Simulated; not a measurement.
## ZnGaNO, one structure, two calculations

Cell: a computed structure from the Materials Project (it need not be an observed phase), atoms as given.

Space group P3m1 (No. 156); a = 6.5376, c = 10.5541 Å, γ = 120.00°.

| site | Wyckoff | site symmetry | x | y | z |
| --- | --- | --- | --- | --- | --- |
| Zn1 | 1a | 3m. | 0.0000 | 0.0000 | 0.9965 |
| Zn2 | 3d | .m. | 0.1607 | 0.3214 | 0.7376 |
| Zn4 | 3d | .m. | 0.0082 | 0.5041 | 0.4902 |
| Zn7 | 1c | 3m. | 0.6667 | 0.3333 | 0.2551 |
| Ga9 | 1c | 3m. | 0.6667 | 0.3333 | 0.7492 |
| Ga10 | 3d | .m. | 0.5024 | 0.0049 | 0.0073 |
| Ga12 | 3d | .m. | 0.1727 | 0.3455 | 0.2562 |
| Ga13 | 1a | 3m. | 0.0000 | 0.0000 | 0.4958 |
| N17 | 1a | 3m. | 0.0000 | 0.0000 | 0.6820 |
| N18 | 3d | .m. | 0.1613 | 0.8387 | 0.4352 |
| N20 | 3d | .m. | 0.4963 | 0.5037 | 0.1865 |
| N22 | 1c | 3m. | 0.6667 | 0.3333 | 0.9375 |
| O25 | 3d | .m. | 0.5067 | 0.4933 | 0.6982 |
| O26 | 3d | .m. | 0.1742 | 0.8258 | 0.9439 |
| O27 | 1c | 3m. | 0.6667 | 0.3333 | 0.4464 |
| O28 | 1a | 3m. | 0.0000 | 0.0000 | 0.1883 |

One atom of each set is listed.

First run. Computed with an electronic-structure code: DFT, PBE, plane waves and PAW, scalar-relativistic, 420 eV cutoff, Γ-centred 4×4×2 k-points, Fermi–Dirac smearing 0.02 eV.

```tsv
site	V_zz (10²¹ V/m²)	η
Zn1	-0.69	0.00
Zn2	8.99	0.79
Zn4	9.78	0.57
Zn7	1.00	0.00
Ga9	0.85	0.00
Ga10	-8.99	0.66
Ga12	12.05	0.69
Ga13	1.86	0.00
N18	2.14	0.60
N20	-2.50	0.34
O25	4.63	0.48
O26	-4.30	0.64
O27	1.25	0.00
O28	-0.68	0.00
```

Second run. The same atoms and settings, except that the mesh is 6×6×3 and the Fermi–Dirac smearing is 0.05 eV.

**Question.** Given the first result, estimate the second.

**Answer.** 

| site | V_zz | η | change of V_zz |
| --- | --- | --- | --- |
| Zn1 | -0.71 | 0.00 | -0.02 |
| Zn2 | 8.99 | 0.79 | 0.00 |
| Zn4 | 9.92 | 0.56 | +0.14 |
| Zn7 | 0.96 | 0.00 | -0.04 |
| Ga9 | 0.88 | 0.00 | +0.03 |
| Ga10 | -8.99 | 0.66 | 0.00 |
| Ga12 | 12.06 | 0.70 | +0.01 |
| Ga13 | 1.99 | 0.00 | +0.13 |
| N18 | 2.23 | 0.56 | +0.09 |
| N20 | -2.50 | 0.35 | 0.00 |
| O25 | 4.63 | 0.48 | 0.00 |
| O26 | -4.31 | 0.63 | -0.01 |
| O27 | 1.39 | 0.00 | +0.14 |
| O28 | -0.65 | 0.00 | +0.03 |

The largest change of V_zz is on Zn4, from 9.78 to 9.92. In per cent, |V_zz| changes by 0 to +1 on Zn, 0 on Ga, 0 to +5 on N, 0 on O (all sites that start above 2). The table leaves out 2 of the 16 sites, with |V_zz| up to 1.48; their tensors move by 0.02 at most along any direction. The statements above cover all sites.

Semilocal functionals make gaps too small and can close them, so the real compound need not be a metal.

Time and hardware: of two timed runs behind this (inputs of 32 atoms), the shorter took 46 s of wall time and the longer 1.8 min, on one thread of Intel Xeon 6975P-C (Granite Rapids). Launch command: `dft run input.yaml --threads 1 --pin off --max-ram 2560MiB --backend cpu --events-out ev --progress --plain --runs-dir out`. The hosts were shared, so the times are rough. The program was a development build.
